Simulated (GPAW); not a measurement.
The system is Ti2O.

```xyz
3
Lattice="2.9194 0.0000 0.0000 -1.4597 2.5283 0.0000 0.0000 0.0000 4.7130" Properties=species:S:1:pos:R:3 pbc="T T T"
Ti    0.0000    1.6855    3.3993
Ti    1.4597    0.8428    1.3137
O     0.0000    0.0000    0.0000
```

Base run:

```yaml
Program: GPAW 26.7.0
Functional: revPBE
Potentials_or_basis: the program's PAW data sets (release 1.2.1) made for this functional
Cutoff: 800 eV
Basis: pw
k_mesh: 10 × 10 × 6
Occupations: fermi-dirac, width 0.05 eV
Spin: no spin polarisation
```

Its results: pressure 16.0 GPa; largest force 0.972 eV/Å.

Task: The run is repeated on the same cell with these changes: functional from revPBE to BLYP; potentials or basis from the program's PAW data sets (release 1.2.1) made for this functional to PAW data sets generated in the run's folder for this functional. What comes out?

Result: Pressure 18.6 GPa; largest force 0.732 eV/Å.

Wall-clock times with 3 atoms in the input: BLYP band structure, 1.8 min; revPBE band structure, 2 min. They ran on one thread of Arm Neoverse V1. The times give a sense of scale, and aren't a controlled comparison. The hosts were shared, so the times are rough.
